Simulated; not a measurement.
Structures of K2S: which is lowest?

Plane-wave DFT with scalar-relativistic PAW potentials, cutoff 420 eV, Γ-centred meshes chosen by cell and gap, Gaussian smearing with energies taken to zero width. Every cell was relaxed (cell and atoms) in a run of its own, within the symmetry of its start. Functional: PBE.

Relaxed structures (starts from databases or built by putting these elements on another compound's sites):
A. I4_1/amd, 6 atoms in the computed cell, a = 5.972 Å, c = 15.987 Å; sites (symmetry × multiplicity) K 2mm. × 8, S -4m2 × 4; start: built
B. Fm-3m, 3 atoms in the computed cell, a = 7.462 Å; sites (symmetry × multiplicity) K -43m × 8, S m-3m × 4; start: database

Rank them by energy. Could pressure change the order?

| structure | group | E − E(lowest) (meV/atom) | V (Å³/atom) | gap on mesh (eV) |
| --- | --- | --- | --- | --- |
| B | Fm-3m | 0.0 | 34.63 | 2.32 |
| A | I4_1/amd | 102 | 47.51 | 1.51 |

B is lowest, 102 meV/atom under A. The lowest is also the densest of these, so pressure wouldn't bring one of the others in at first order. Other structures may lie lower than all of these, and vibrations aren't counted.

Time and hardware: of two timed runs behind this (PBE cell relaxation; inputs of 3 to 6 atoms), the shorter needed 0.99 s of wall time and the longer 91 s, on 1 to 4 threads of AMD EPYC 9R45 (Zen 5) or Intel Xeon Platinum 8375C (Ice Lake). The hosts were shared, and the program was a development build.
